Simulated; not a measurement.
**TlNi$_{2}$S$_{2}$ (I4/mmm) under several functionals**

**What was measured.**

From “Superconductivity and Disorder Effect in TlNi2Se2-xSx crystals”, 2013, arxiv:1305.1033, for a bulk crystal of TlNi2S2 at 300 K: lattice constant c 12.77 Å.

Plane-wave DFT with scalar-relativistic PAW potentials. The same structure was relaxed (cell and atoms, symmetry kept) in separate runs at each level. No spin polarisation.

Problem. How do the levels PBE, PBE+D3(BJ), PBEsol compare?

Solution.
| level | cutoff (eV) | k mesh | V (Å³/atom) | a (Å) | c (Å) | B0 (GPa) |
| --- | --- | --- | --- | --- | --- | --- |
| PBEsol | 420 | 14×14×14 | 17.331 | 3.711 | 12.583 | 56 |
| PBE+D3(BJ) | 420 | 14×14×14 | 17.661 | 3.755 | 12.527 | 53 |
| PBE | 420 | 14×14×14 | 18.704 | 3.800 | 12.954 | – |

The usual order of volumes, PBEsol < PBE, holds here (17.331, 18.704 Å³/atom). As a rule PBEsol, built on the gradient expansion of slowly varying densities, lies between LDA and PBE; PBE's stronger gradient term for exchange weakens bonds. Adding D3 to PBE changes the volume by -5.6 %; the term is attractive, so it pulls cells in. In metals the pairwise form ignores screening by the conduction electrons, so it can pull in too far. B0 goes from 55.6 to 52.9 GPa as the volume grows by 1.9 %; on one curve with B' = 5.8 the volume alone, B ∝ V^(−B'), would give 49.8 GPa, and the rest of the difference is the functional's own stiffness.

For PBE: Against the measured lattice constant c of TlNi2S2, 12.77 Å (300 K; “Superconductivity and Disorder Effect in TlNi2Se2-xSx crystals”, 2013, arxiv:1305.1033), the calculated 12.954 Å is off by +1.4 %. The calculations are for 0 K without zero-point motion, and in metals axial ratios are sensitive to mesh and smearing.

Spin-orbit coupling is left out, which matters for the bands of heavy elements. Spin polarisation was left out, and a magnetic state may lie lower. An atom lies near a switch of its D3 coefficient C6 between reference coordination numbers, so the dispersion energy changes steeply there and can make or shift the minimum.

Wall times with 5 atoms in the input, where recorded: PBEsol fixed-volume relaxation (4 runs), 37 to 58 s each on 2 threads; PBEsol cell relaxation, 59 s on 2 threads; PBE cell relaxation, 89 s on one thread; PBE+D3(BJ) cell relaxation, 2.9 min on one thread; PBE+D3(BJ) fixed-volume relaxation (5 runs), 3 to 3.8 min each on one thread. They ran on Arm Neoverse V1 or Intel Xeon 6975P-C (Granite Rapids), where recorded. This isn't a like-for-like benchmark. Some hosts were shared, so the times are rough. The program was a development build.
